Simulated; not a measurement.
AgF: levels along high-symmetry lines

```yaml
crystal:
  lattice:
    - [0.00000, 2.46089, 2.46089]
    - [2.46089, 0.00000, 2.46089]
    - [2.46089, 2.46089, 0.00000]
  atoms:
    - { symbol: Ag, position: [0.00000, 0.00000, 0.00000] }
    - { symbol: F, position: [0.50000, 0.50000, 0.50000] }
```

Atom numbers follow the list: Ag1, F2.

Structure from Materials Project entry mp-7592 (possibly hypothetical), not relaxed further.

The calculation used an electronic-structure code, DFT, PBE, all-electron LAPW, Dirac equation with spin-orbit coupling.

Settings: a Γ-centred 13×13×13 k mesh, Fermi–Dirac smearing of 0.05 eV, basis error target 0.5 meV/atom, no spin polarisation.

Points in fractions of the reciprocal vectors of this cell: Γ (0, 0, 0), X (0.5, 0, 0.5), U (0.625, 0.25, 0.625), K (0.375, 0.375, 0.75), L (0.5, 0.5, 0.5), W (0.5, 0.25, 0.75). The path joins them by straight lines in the order Γ–X–U–K–Γ–L–W–X; legs that retrace an earlier one aren't tabulated. Energies are in eV from the Fermi level.

Task: Metal or insulator at this level of theory?

Result: No gap opens: metallic or semimetallic.

Task: Tabulate bands 33 to 39, counted from the lowest band of the run, along the path.

Result: 
| k (1/Å) | point | band 33 | band 34 | band 35 | band 36 | band 37 | band 38 | band 39 |
| --- | --- | --- | --- | --- | --- | --- | --- | --- |
| 0.00 | Γ | -1.55 | -1.55 | -1.55 | -1.55 | -0.64 | -0.64 | 15.15 |
| 0.26 |  | -1.51 | -1.51 | -1.31 | -1.31 | 0.03 | 0.03 | 14.57 |
| 0.51 |  | -1.35 | -1.35 | -1.14 | -1.14 | 1.52 | 1.52 | 13.20 |
| 0.77 |  | -1.15 | -1.15 | -1.09 | -1.09 | 3.05 | 3.05 | 10.38 |
| 1.02 |  | -1.15 | -1.15 | -1.05 | -1.05 | 4.42 | 4.42 | 8.15 |
| 1.28 | X | -1.18 | -1.18 | -1.02 | -1.02 | 5.30 | 5.30 | 6.96 |
| 1.37 |  | -1.18 | -1.18 | -1.02 | -1.02 | 5.34 | 5.34 | 6.99 |
| 1.46 |  | -1.17 | -1.17 | -1.00 | -1.00 | 5.44 | 5.44 | 7.06 |
| 1.55 |  | -1.16 | -1.16 | -0.93 | -0.93 | 5.59 | 5.59 | 7.19 |
| 1.64 |  | -1.14 | -1.14 | -0.79 | -0.79 | 5.79 | 5.79 | 7.38 |
| 1.73 | U | -1.11 | -1.11 | -0.62 | -0.62 | 5.99 | 5.99 | 7.61 |
| 1.88 |  | -1.09 | -1.09 | -0.52 | -0.52 | 6.05 | 6.05 | 7.67 |
| 2.04 |  | -1.07 | -1.07 | -0.45 | -0.45 | 6.08 | 6.08 | 7.55 |
| 2.20 |  | -1.07 | -1.07 | -0.45 | -0.45 | 6.08 | 6.08 | 7.55 |
| 2.35 |  | -1.09 | -1.09 | -0.52 | -0.52 | 6.05 | 6.05 | 7.67 |
| 2.51 | K | -1.11 | -1.11 | -0.62 | -0.62 | 5.99 | 5.99 | 7.61 |
| 2.78 |  | -1.07 | -1.07 | -0.19 | -0.19 | 5.32 | 5.32 | 8.08 |
| 3.05 |  | -1.14 | -1.14 | -0.15 | -0.15 | 3.32 | 3.32 | 9.77 |
| 3.32 |  | -1.30 | -1.30 | -0.56 | -0.56 | 1.50 | 1.50 | 11.92 |
| 3.59 |  | -1.45 | -1.45 | -1.20 | -1.20 | 0.03 | 0.03 | 14.08 |
| 3.86 | Γ | -1.55 | -1.55 | -1.55 | -1.55 | -0.64 | -0.64 | 15.15 |
| 4.08 |  | -1.38 | -1.38 | -1.36 | -1.36 | -0.19 | -0.19 | 14.28 |
| 4.31 |  | -0.98 | -0.98 | -0.95 | -0.95 | 0.83 | 0.83 | 11.93 |
| 4.53 |  | -0.55 | -0.55 | -0.52 | -0.52 | 2.11 | 2.11 | 9.50 |
| 4.75 |  | -0.23 | -0.23 | -0.21 | -0.21 | 3.55 | 3.55 | 7.33 |
| 4.97 | L | -0.11 | -0.11 | -0.10 | -0.10 | 4.75 | 4.75 | 5.86 |
| 5.15 |  | -0.26 | -0.26 | -0.14 | -0.14 | 5.03 | 5.03 | 5.87 |
| 5.33 |  | -0.60 | -0.60 | -0.23 | -0.23 | 5.76 | 5.76 | 5.90 |
| 5.51 |  | -0.94 | -0.94 | -0.35 | -0.35 | 5.98 | 5.98 | 6.75 |
| 5.69 |  | -1.08 | -1.08 | -0.47 | -0.47 | 6.12 | 6.12 | 7.77 |
| 5.87 | W | -1.09 | -1.09 | -0.51 | -0.51 | 6.21 | 6.21 | 8.26 |
| 6.00 |  | -1.09 | -1.09 | -0.57 | -0.57 | 6.10 | 6.10 | 7.83 |
| 6.13 |  | -1.10 | -1.10 | -0.74 | -0.74 | 5.83 | 5.83 | 7.44 |
| 6.26 |  | -1.12 | -1.12 | -0.93 | -0.93 | 5.56 | 5.56 | 7.17 |
| 6.38 |  | -1.17 | -1.17 | -1.01 | -1.01 | 5.37 | 5.37 | 7.01 |
| 6.51 | X | -1.18 | -1.18 | -1.02 | -1.02 | 5.30 | 5.30 | 6.96 |

The run behind this (2 atoms in its input) took 2.8 min of wall time on one thread (processor not recorded). The program was a development build.
